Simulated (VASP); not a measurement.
Wanted: the native input for a VASP 6.6.1 run.

```yaml
Task: electric field gradients
Functional: PBE
Potentials_or_basis: VASP PAW PBE potentials, release 64 (Ti_sv, Os)
Cutoff: 520 eV
k_mesh: 13 × 13 × 13
Occupations: fermi-dirac, width 0.03 eV
Spin: no spin polarisation
Dipole_correction: no
Further_INCAR_settings: ALGO = Normal; EDIFF = 1e-08; NBANDS = 17
```

The structure of TiOs lies in POSCAR:

```
TiOs
1.0
    3.0348141769      0.0000000000      0.0000000000
    0.0000000000      3.0348141769      0.0000000000
    0.0000000000      0.0000000000      3.1724000000
Ti Os
1 1
Direct
    0.5000000000      0.5000000000      0.5000000000
    0.0000000000      0.0000000000      0.0000000000
```

The cell isn't the ideal one: z stretched by +3 % at fixed volume, crystal datasets.

These files were run (other wordings do the same):

INCAR

```
PREC = Accurate
ENCUT = 520
EDIFF = 1E-8
ISMEAR = -1
SIGMA = 0.03
LREAL = F
LASPH = T
NELM = 100
ALGO = Normal
ISIF = 2
LWAVE = F
LCHARG = F
GGA = PE
LEFG = T
NBANDS = 17
```

KPOINTS

```
Automatic mesh
0
Gamma
  13 13 13
```

Potentials or basis: VASP PAW PBE potentials, release 64 (Ti_sv, Os).

The run is started by

```sh
$ cat potpaw_PBE.64/Ti_sv/POTCAR potpaw_PBE.64/Os/POTCAR > POTCAR
$ mpirun -np 1 vasp_std > vasp.out
```

It gave:

```yaml
Pressure: 3.6 GPa
Band_gap_on_the_k_mesh: none (metal or under the smearing width)
```

Wall time 48 s on 1 thread of AMD EPYC 9R45 96-Core Processor (Zen 5) (shared host), peak memory 0.19 GiB.
